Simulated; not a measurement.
Space group R-3m:H (No. 166). a = 2.720 Å, b = 2.720 Å, c = 12.756 Å, α = 90.00°, β = 90.00°, γ = 120.00°
```json
{"atom": "Cu", "site": "3a", "symmetry": "-3m", "x": "0.0000", "y": "0.0000", "z": "0.0000"}
{"atom": "Pt", "site": "3b", "symmetry": "-3m", "x": "0.6667", "y": "0.3333", "z": "0.8333"}
```

Equation of state of this CuPt structure (not necessarily the ground state), with shape and atoms relaxed at each volume where symmetry leaves them free. It has no gap at any of these volumes. Computed with DFT r2SCAN, scalar-relativistic, plane waves, PAW.

Plane waves to 500 eV, a k mesh through Γ of 18×18×18 on the computed 2-atom cell and Gaussian smearing (0.10 eV); no spin polarisation.

```csv
V (Å³/atom),E − E(largest V) (meV/atom),P (GPa)
11.983,97.36,38.71
12.392,15.16,26.19
12.800,-37.92,15.79
13.209,-66.79,7.16
13.617,-75.60,0.00
14.026,-67.77,-5.94
14.434,-46.15,-10.84
14.979,0.00,-16.07
```

Fit a third-order Birch–Murnaghan equation to E(V).

V0 = 13.62 Å³/atom, B0 = 217 GPa, B0' = 5.2.

Spin-orbit coupling is left out, which matters for the bands of heavy elements.

Cost: 8 runs of about 10 core-minutes in all, on Intel Xeon 6975P-C (Granite Rapids) (shared hosts).